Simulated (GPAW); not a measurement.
# SrMoO3 (Pm-3m) in GPAW: convergence with bands over the usual count

Aim: find how far bands over the usual count must go before the results for SrMoO3 settle, at PBE. This setting moves, with any that are tied to it; all else stays.

Everything below comes from runs of GPAW 26.7.0. Logs are shortened: lines on timing, memory, paths and dates and some standing lists are left out, and cuts for length are marked. The log counts tension as positive stress, the text compression.

## (1) The crystal as given

Symmetry: Pm-3m, No. 221, cubic system. The conventional cell has a = 4.081 Å, b = 4.081 Å, c = 4.081 Å, α = 90.00°, β = 90.00°, γ = 90.00°. Mo (site symmetry m-3m) has 6 O at 2.04 Å as nearest neighbours. Sr (site symmetry m-3m) has 12 O at 2.89 Å as nearest neighbours. O (site symmetry 4/mmm) is surrounded by 2 Mo at 2.04 Å.

The cell is a database's computed one.

## (2) With bands over the usual count 0.72

The input, run.py:

```python
from ase.dft.bandgap import bandgap
from ase.io import read, write
from ase.units import GPa
from gpaw import GPAW, PW

atoms = read('POSCAR')

calc = GPAW(mode=PW(800),
            xc='PBE',
            kpts={'size': (5, 5, 5), 'gamma': True},
            occupations={'name': 'fermi-dirac', 'width': 0.05},
            nbands=27,
            convergence={'density': 1e-05, 'energy': 1e-05},
            maxiter=100,
            txt='gpaw.txt')
atoms.calc = calc
energy = atoms.get_potential_energy()
forces = atoms.get_forces()
stress = atoms.get_stress()
calc.write('gs.gpw')
write('result.traj', atoms)
print(f'Energy: {energy:.6f} eV')
print('Forces (eV/A):')
print(forces.round(4))
print('Stress (GPa):', (stress / GPa).round(3))
print('Fermi level:', round(calc.get_fermi_level(), 4), 'eV')
print(f'Gap: {bandgap(calc)[0]:.4f} eV, direct: {bandgap(calc, direct=True)[0]:.4f} eV')
```

The input, POSCAR:

```
SrMoO3
1.0
    4.0805790000      0.0000000000      0.0000000000
    0.0000000000      4.0805790000      0.0000000000
    0.0000000000      0.0000000000      4.0805790000
Mo Sr O
1 1 3
Direct
    0.0000000000      0.0000000000      0.0000000000
    0.5000000000      0.5000000000      0.5000000000
    0.0000000000      0.0000000000      0.5000000000
    0.0000000000      0.5000000000      0.0000000000
    0.5000000000      0.0000000000      0.0000000000
```

Potentials or basis: GPAW PAW data sets (gpaw-data 1.2.1), pw.

Run with:

```sh
$ OMP_NUM_THREADS=1 python run.py
```

gpaw.txt:

```text
__  _  _
 | _ |_)|_||  |
 |__||  | ||/\| - 26.7.0

Input parameters:
  mode=PW(ecut=800.0),
  convergence={'density': 1e-05, 'energy': 1e-05},
  kpts=MonkhorstPack(size=(5, 5, 5), gamma=True),
  maxiter=100,
  nbands=27,
  occupations=Occupations(name='fermi-dirac', width=0.05),
  xc=XC(name='PBE')

Diagonalizing LCAO Hamiltonian
Converting LCAO to pw mode
    .---------.
   /|         |
  / |         |
 *  |         |
 |  |  Sr     |
 |  .---------.
 O O         /
 |/         /
 Mo---O----*

Atoms  # Å, Bohr magnetons
|   | symbol |        x |        y |        z |    initial magnetic moments |
|---|--------|----------|----------|----------|-----------------------------|
| 0 |     Mo | 0.000000 | 0.000000 | 0.000000 | ( 0.0000,  0.0000,  0.0000) |
| 1 |     Sr | 2.040290 | 2.040290 | 2.040290 | ( 0.0000,  0.0000,  0.0000) |
| 2 |      O | 0.000000 | 0.000000 | 2.040290 | ( 0.0000,  0.0000,  0.0000) |
| 3 |      O | 0.000000 | 2.040290 | 0.000000 | ( 0.0000,  0.0000,  0.0000) |
| 4 |      O | 2.040290 | 0.000000 | 0.000000 | ( 0.0000,  0.0000,  0.0000) |

Unit cell  # Å
| periodic |        x |        y |        z |  lengths |    angles |
|----------|----------|----------|----------|----------|-----------|
|      yes | 4.080579 | 0.000000 | 0.000000 | 4.080579 | 90.000000 |
|      yes | 0.000000 | 4.080579 | 0.000000 | 4.080579 | 90.000000 |
|      yes | 0.000000 | 0.000000 | 4.080579 | 4.080579 | 90.000000 |

Number of symmetries: 48
Symmetry operations  # r_c * U_cc + t_c -> r_c
|    | kind |            matrix            |
|----|------|------------------------------|
|  0 |  E   |  1, 0, 0,  0, 1, 0,  0, 0, 1 |
|  1 |  σ   |  1, 0, 0,  0, 1, 0,  0, 0,-1 |
|  2 |  σ   |  1, 0, 0,  0, 0, 1,  0, 1, 0 |
|  3 |  C4  |  1, 0, 0,  0, 0, 1,  0,-1, 0 |
|  4 |  C4  |  1, 0, 0,  0, 0,-1,  0, 1, 0 |
|  5 |  σ   |  1, 0, 0,  0, 0,-1,  0,-1, 0 |
|  6 |  σ   |  1, 0, 0,  0,-1, 0,  0, 0, 1 |
|  7 |  C2  |  1, 0, 0,  0,-1, 0,  0, 0,-1 |
|  8 |  σ   |  0, 1, 0,  1, 0, 0,  0, 0, 1 |
|  9 |  C2  |  0, 1, 0,  1, 0, 0,  0, 0,-1 |
| 10 |  C3  |  0, 1, 0,  0, 0, 1,  1, 0, 0 |
| 11 |  S6  |  0, 1, 0,  0, 0, 1, -1, 0, 0 |
| 12 |  S6  |  0, 1, 0,  0, 0,-1,  1, 0, 0 |
| 13 |  C3  |  0, 1, 0,  0, 0,-1, -1, 0, 0 |
| 14 |  C4  |  0, 1, 0, -1, 0, 0,  0, 0, 1 |
| 15 |  S4  |  0, 1, 0, -1, 0, 0,  0, 0,-1 |
| 16 |  C3  |  0, 0, 1,  1, 0, 0,  0, 1, 0 |
| 17 |  S6  |  0, 0, 1,  1, 0, 0,  0,-1, 0 |
| 18 |  σ   |  0, 0, 1,  0, 1, 0,  1, 0, 0 |
| 19 |  C4  |  0, 0, 1,  0, 1, 0, -1, 0, 0 |
| 20 |  C2  |  0, 0, 1,  0,-1, 0,  1, 0, 0 |
| 21 |  S4  |  0, 0, 1,  0,-1, 0, -1, 0, 0 |
| 22 |  S6  |  0, 0, 1, -1, 0, 0,  0, 1, 0 |
| 23 |  C3  |  0, 0, 1, -1, 0, 0,  0,-1, 0 |
| 24 |  S6  |  0, 0,-1,  1, 0, 0,  0, 1, 0 |
| 25 |  C3  |  0, 0,-1,  1, 0, 0,  0,-1, 0 |
| 26 |  C4  |  0, 0,-1,  0, 1, 0,  1, 0, 0 |
| 27 |  σ   |  0, 0,-1,  0, 1, 0, -1, 0, 0 |
| 28 |  S4  |  0, 0,-1,  0,-1, 0,  1, 0, 0 |
| 29 |  C2  |  0, 0,-1,  0,-1, 0, -1, 0, 0 |
| 30 |  C3  |  0, 0,-1, -1, 0, 0,  0, 1, 0 |
| 31 |  S6  |  0, 0,-1, -1, 0, 0,  0,-1, 0 |
| 32 |  C4  |  0,-1, 0,  1, 0, 0,  0, 0, 1 |
| 33 |  S4  |  0,-1, 0,  1, 0, 0,  0, 0,-1 |
| 34 |  S6  |  0,-1, 0,  0, 0, 1,  1, 0, 0 |
| 35 |  C3  |  0,-1, 0,  0, 0, 1, -1, 0, 0 |
| 36 |  C3  |  0,-1, 0,  0, 0,-1,  1, 0, 0 |
| 37 |  S6  |  0,-1, 0,  0, 0,-1, -1, 0, 0 |
| 38 |  σ   |  0,-1, 0, -1, 0, 0,  0, 0, 1 |
| 39 |  C2  |  0,-1, 0, -1, 0, 0,  0, 0,-1 |
| 40 |  σ   | -1, 0, 0,  0, 1, 0,  0, 0, 1 |
| 41 |  C2  | -1, 0, 0,  0, 1, 0,  0, 0,-1 |
| 42 |  C2  | -1, 0, 0,  0, 0, 1,  0, 1, 0 |
| 43 |  S4  | -1, 0, 0,  0, 0, 1,  0,-1, 0 |
[... 91 lines left out ...]
    |   4s |  2.000 |     -40.883 |    1.291 |
    |   5s |  2.000 |      -3.525 |    1.291 |
    |   4p |  6.000 |     -22.826 |    1.291 |
    |    p |        |       4.386 |    1.291 |
    |    d |        |       0.000 |    1.254 |

    Using partial waves for Sr as LCAO basis

  O:
    name:    Oxygen
    Z:       8.0
    valence: 6
    core:    2
    charge:  0.0  # [|e|]
    compensation charges:
      type: gauss
      rc: 0.21  # [Å]
      lmax: 2
    cutoffs:
      filter: 1.17  # [Å]
      core: 0.83  # [Å]
    projectors
    | kind |    occ | energy [eV] | rcut [Å] |
    |------|--------|-------------|----------|
    |   2s |  2.000 |     -23.961 |    0.688 |
    |   2p |  4.000 |      -9.029 |    0.598 |
    |    s |        |       3.251 |    0.688 |
    |    p |        |      18.182 |    0.598 |
    |    d |        |       0.000 |    0.619 |

    Using partial waves for O as LCAO basis

Reference energy: -202753.399543  # eV

eigensolver:
  PPCG
  Converge bands: occupied
  niter=2

density mixing:
  MSR1-Mixer
  Pratt-step length: 0.05
  Maximum mixing coefficient: 0.75
  Old densities: 10
  SVD Regularization: 0.005
  Good broyden scale: 1.0
  Trust region scale: 1.0
  Backstep threshold: 4.0
  History deletion threshold: 6.0
  Fourier metric: weight=20.0, sigma=0.015

occupation numbers:
  Fermi-Dirac:
    width: 0.0500  # eV

poisson solver:
  ecut: 6400.0  # eV

xc functional:
  name: PBE with 2 nearest neighbor stencil

convergence criteria:
- Maximum integral of absolute [dens]ity change: 1e-05 electrons / valence electron
- Maximum [total energy] change in last 3 cyles: 1e-05 eV / valence electron
- Maximum integral of absolute [eigenst]ate change: 4e-08 eV^2 / valence electron
maximum number of iterations: 100

SCF iterations
|iter     | |      energy | eigst |  dens |
|---------|-|-------------|-------|-------|
|iter:   1| |  -46.771864 | +0.35 |       |
|iter:   2| |  -44.814767 | -1.10 | -0.87 |
|iter:   3| |  -40.551823 | +0.00 | -0.94 |
|iter:   4| |  -40.440312 | -1.61 | -1.52 |
|iter:   5| |  -40.444632 | -2.70 | -1.74 |
|iter:   6| |  -40.448016 | -3.63 | -2.19 |
|iter:   7| |  -40.448171 | -4.61 | -2.92 |
|iter:   8| |  -40.448172c| -5.75 | -3.54 |
|iter:   9| |  -40.448175c| -6.60 | -4.01 |
|iter:  10| |  -40.448175c| -7.64c| -4.73 |
|iter:  11| |  -40.448175c| -8.35c| -5.45c|

Converged in 11 steps
Energy contributions relative to reference atoms: (reference = -202753.399543)

Energy contributions:
  Kinetic:           1.893794
  Coulomb:         -11.310466
  Zero:              0.082031
  External:          0.000000
  Xc:              -31.104208
  Entropy:          -0.018653
  Spinorbit:         0.000000
  ----------------------------
  Free energy:     -40.457502
  Extrapolated:    -40.448175

dipole moment: (-38.246571, -38.246571, -38.246571)  # |e|*Ang

Fermi level: 8.713
Eigenvalues  # (at kpt = [0.000, 0.000, 0.000])
| band index |      eig [eV] | occ [0-2] |
|------------|---------------|-----------|
|          0 |       -53.892 |     2.000 |
|        ... |               |           |
|         15 |         4.846 |     2.000 |
|         16 |         4.846 |     2.000 |
|         17 |         5.350 |     2.000 |
|         18 |         5.350 |     2.000 |
|         19 |         5.350 |     2.000 |
|         20 |         7.181 |     2.000 |
|         21 |         7.181 |     2.000 |
|         22 |         7.181 |     2.000 |
|         23 |        10.307 |     0.000 |
|         24 |        10.307 |     0.000 |
|         25 |        11.063 |     0.000 |
|         26 |        11.350 |     0.000 |

No gap
No difference between direct/indirect transitions

Forces  # eV/Ang
|       x |        y |        z |
|---------|----------|----------|
| 0.00000 | -0.00000 | -0.00000 |  # Mo   0
| 0.00000 | -0.00000 |  0.00000 |  # Sr   1
| 0.00000 |  0.00000 |  0.00000 |  # O    2
| 0.00000 | -0.00000 |  0.00000 |  # O    3
| 0.00000 |  0.00000 |  0.00000 |  # O    4

Stress tensor  # eV/Ang^3
|        x |        y |        z |
|----------|----------|----------|
| 0.064085 | 0.000000 | 0.000000 |
| 0.000000 | 0.064085 | 0.000000 |
| 0.000000 | 0.000000 | 0.064085 |

# Writing to gs.gpw (mode='')
```

stdout:

```text
Energy: -40.448175 eV
Forces (eV/A):
[[ 0. -0. -0.]
 [ 0. -0.  0.]
 [ 0.  0.  0.]
 [ 0. -0.  0.]
 [ 0.  0.  0.]]
Stress (GPa): [10.268 10.268 10.268  0.     0.     0.   ]
Fermi level: 8.7133 eV
Gap: 0.0000 eV, direct: 0.0000 eV
```

Wall time 13 s (1 thread of Intel Xeon 6975P-C (Granite Rapids), shared host); peak memory 0.19 GiB.

Results:

```
Free energy            : -40.4575 eV
Pressure               : -10.3 GPa
Band gap on the k mesh : none (metal or under the smearing width)
```

## (3) With bands over the usual count 0.8

Edit run.py of step 2 so:

```diff
@@ -11,3 +11,3 @@
             occupations={'name': 'fermi-dirac', 'width': 0.05},
-            nbands=27,
+            nbands=30,
             convergence={'density': 1e-05, 'energy': 1e-05},
```

POSCAR is that of step 2.

Potentials or basis: GPAW PAW data sets (gpaw-data 1.2.1), pw.

Run with:

```sh
$ OMP_NUM_THREADS=1 python run.py
```

Wall time 14 s (1 thread of Intel Xeon 6975P-C (Granite Rapids), shared host); peak memory 0.2 GiB.

The run converged. Its results:

```
Free energy            : -40.4575 eV
Pressure               : -10.3 GPa
Band gap on the k mesh : none (metal or under the smearing width)
```

## (4) With bands over the usual count 0.9

Edit run.py of step 3 so:

```diff
@@ -11,3 +11,3 @@
             occupations={'name': 'fermi-dirac', 'width': 0.05},
-            nbands=30,
+            nbands=34,
             convergence={'density': 1e-05, 'energy': 1e-05},
```

POSCAR is that of step 3.

Run with:

```sh
$ OMP_NUM_THREADS=1 python run.py
```

Run time: 23 s. Hardware: 1 thread of Intel Xeon 6975P-C (Granite Rapids), shared host; peak memory 0.2 GiB.

It converged, with:

| Item | Value |
| --- | --- |
| Free energy | -40.4575 eV |
| Pressure | -10.3 GPa |
| Band gap on the k mesh | none (metal or under the smearing width) |

## (5) With bands over the usual count 1

Edit run.py of step 4 so:

```diff
@@ -11,3 +11,3 @@
             occupations={'name': 'fermi-dirac', 'width': 0.05},
-            nbands=34,
+            nbands=37,
             convergence={'density': 1e-05, 'energy': 1e-05},
```

POSCAR is that of step 4.

Run with:

```sh
$ OMP_NUM_THREADS=1 python run.py
```

Run time: 29 s. Hardware: 1 thread of Intel Xeon 6975P-C (Granite Rapids), shared host; peak memory 0.2 GiB.

It converged, with:

- Free energy: -40.4575 eV
- Pressure: -10.3 GPa
- Band gap on the k mesh: none (metal or under the smearing width)

## (6) With bands over the usual count 1.3

Edit run.py of step 5 so:

```diff
@@ -11,3 +11,3 @@
             occupations={'name': 'fermi-dirac', 'width': 0.05},
-            nbands=37,
+            nbands=48,
             convergence={'density': 1e-05, 'energy': 1e-05},
```

POSCAR is that of step 5.

Potentials or basis: GPAW PAW data sets (gpaw-data 1.2.1), pw.

Run with:

```sh
$ OMP_NUM_THREADS=1 python run.py
```

Wall time 31 s (1 thread of Intel Xeon 6975P-C (Granite Rapids), shared host); peak memory 0.2 GiB.

The run converged. Its results:

| Item | Value |
| --- | --- |
| Free energy | -40.4575 eV |
| Pressure | -10.3 GPa |
| Band gap on the k mesh | none (metal or under the smearing width) |

## (7) With bands over the usual count 1.7

Edit run.py of step 6 so:

```diff
@@ -11,3 +11,3 @@
             occupations={'name': 'fermi-dirac', 'width': 0.05},
-            nbands=48,
+            nbands=63,
             convergence={'density': 1e-05, 'energy': 1e-05},
```

POSCAR is that of step 6.

Run with:

```sh
$ OMP_NUM_THREADS=1 python run.py
```

Run time: 37 s. Hardware: 1 thread of Intel Xeon 6975P-C (Granite Rapids), shared host; peak memory 0.22 GiB.

The run converged. Its results:

- Free energy: -40.4575 eV
- Pressure: -10.3 GPa
- Band gap on the k mesh: none (metal or under the smearing width)

## (8) With bands over the usual count 2.5

Edit run.py of step 7 so:

```diff
@@ -11,3 +11,3 @@
             occupations={'name': 'fermi-dirac', 'width': 0.05},
-            nbands=63,
+            nbands=92,
             convergence={'density': 1e-05, 'energy': 1e-05},
```

POSCAR is that of step 7.

Run with:

```sh
$ OMP_NUM_THREADS=1 python run.py
```

It took 59 s on 1 thread of Intel Xeon 6975P-C (Granite Rapids), shared host; peak memory 0.24 GiB.

Results (log left out):

```
Free energy            : -40.4575 eV
Pressure               : -10.3 GPa
Band gap on the k mesh : none (metal or under the smearing width)
```

## (9) The series at a glance

```tsv
bands over the usual count	energy less the tightest run, at zero smearing (meV/atom)	SCF cycles	CPU time (s)	peak memory (GiB)
0.72	0.00	11	13	0.19
0.8	0.00	11	14	0.2
0.9	0.00	11	19	0.2
1	0.00	11	22	0.2
1.3	0.00	11	26	0.2
1.7	0.00	11	36	0.22
2.5	0.00	11	50	0.24
```

Against the tightest run, the energy stays within 1 meV/atom from 0.72 on. The tightest run that finished is the yardstick and may itself not be fully converged.
